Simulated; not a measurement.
Mg on an In site in In2O3

Level of theory: PBEsol, collinear spin where a state has unpaired electrons to hold, scalar-relativistic; plane waves to 420 eV (PAW set soft_2), k-mesh 2×2×2 shifted by half a step.

The relaxed host crystal (Kohn–Sham gap 1.11 eV over the whole zone):

```yaml
crystal:
  lattice:
    - [2.75622, 1.59130, 4.84570]
    - [-2.75622, 1.59130, 4.84570]
    - [0.00000, -3.18261, 4.84570]
  atoms:
    - { symbol: In, position: [0.64255, 0.64255, 0.64255] }
    - { symbol: In, position: [0.85745, 0.85745, 0.85745] }
    - { symbol: In, position: [0.35745, 0.35745, 0.35745] }
    - { symbol: In, position: [0.14255, 0.14255, 0.14255] }
    - { symbol: O, position: [0.04586, 0.75000, 0.45414] }
    - { symbol: O, position: [0.75000, 0.45414, 0.04586] }
    - { symbol: O, position: [0.45414, 0.04586, 0.75000] }
    - { symbol: O, position: [0.95414, 0.25000, 0.54586] }
    - { symbol: O, position: [0.54586, 0.95414, 0.25000] }
    - { symbol: O, position: [0.25000, 0.54586, 0.95414] }
```

Supercell of 40 atoms, rows of the matrix [[-1,1,1],[1,-1,1],[1,1,-1]] times the cell vectors; Mg on an In site at (0.643, 0.643, 0.643) in fractions of the cell above. Atoms are relaxed at the host's cell; charged cells sit in a uniform background.

Distances from the Mg atom (Å), by shell of the perfect crystal:

```csv
shell,perfect crystal,charge 0,charge -1
3 O,2.13,2.09,2.10
3 O,2.26,2.22,2.22
1 In,3.12,3.04,3.03
3 In,3.26,3.20,3.19
```

```csv
charge,moment of the cell (μB),moment on Mg (μB),gap of the cell on the mesh (eV),carriers
0,0.97,0.00,0.05,in a band of the host or near its edge
-1,0.00,0.00,2.56,none in the bands
```

On this mesh the host's own supercell has a gap of 2.53 eV.

At charge 0 a carrier lies in a band of the host or at its edge (levels aligned by the semicore states), so it isn't shown to be bound to the defect (semilocal functionals spread carriers too far and can miss a bound one), and no level is taken from that state.

No formation energy is given for the neutral state, since the neutral cell holds a carrier in a band.

No transition between neighbouring charges can be given. Lowest charge for a Fermi level at mid gap: -1, at the conduction band bottom: -1 (among the charges 0, -1). With the Fermi level at the valence band top the state -1 costs 0.11 eV, and -0.45 eV with the Fermi level at mid gap, which lies 0.56 eV above the valence band top; atoms are taken from and to the elements' standard states.

Relaxed cell at charge -1:

```
In2O3 Mg_In charge -1
1.0
    -5.5124   -3.1826    4.8457
     5.5124   -3.1826    4.8457
     0.0000    6.3652    4.8457
Mg In O
1 15 24
Direct
  0.6442 0.6442 0.6442
  0.1431 0.1418 0.6453
  0.1418 0.6453 0.1431
  0.6453 0.1431 0.1418
  0.8527 0.8527 0.8527
  0.3625 0.3594 0.8554
  0.3594 0.8554 0.3625
  0.8554 0.3625 0.3594
  0.3575 0.3575 0.3575
  0.8524 0.8542 0.3632
  0.8542 0.3632 0.8524
  0.3632 0.8524 0.8542
  0.1419 0.1419 0.1419
  0.6433 0.6430 0.1449
  0.6430 0.1449 0.6433
  0.1449 0.6433 0.6430
  0.6017 0.2493 0.3965
  0.1010 0.7513 0.3979
  0.1009 0.2537 0.8984
  0.6037 0.7423 0.8986
  0.2493 0.3965 0.6017
  0.7423 0.8986 0.6037
  0.7513 0.3979 0.1010
  0.2537 0.8984 0.1009
  0.3965 0.6017 0.2493
  0.8984 0.1009 0.2537
  0.8986 0.6037 0.7423
  0.3979 0.1010 0.7513
  0.4014 0.7434 0.6032
  0.9000 0.2492 0.6007
  0.8980 0.7520 0.1013
  0.3987 0.2505 0.1014
  0.6032 0.4014 0.7434
  0.1013 0.8980 0.7520
  0.1014 0.3987 0.2505
  0.6007 0.9000 0.2492
  0.7434 0.6032 0.4014
  0.2505 0.1014 0.3987
  0.2492 0.6007 0.9000
  0.7520 0.1013 0.8980
```

Caveats: semilocal functionals make gaps too small, which shifts levels too; small supercell, so energies and levels can be off by tenths of an eV; the atoms kept the symmetry of the start, so a distorted state could lie lower.

Cost: 6 of the runs behind this took 2.5 s to 2.6 min of wall time each (median 17 s), on 8 threads of Arm Neoverse V1. Of these: PBEsol single point (40 atoms), 2.5 s; PBEsol cell relaxation (10 atoms), 11 s; PBEsol relaxation (2 runs, 40 atoms), 23 to 85 s each; PBEsol phonon run, 2.6 min. Launch command: `dft run input.yaml --threads 8 --pin off --max-ram 16384MiB --backend cpu --events-out ev --progress --plain --runs-dir out`. This isn't a like-for-like benchmark. The machines were shared, so the times are rough. The program was a development build.
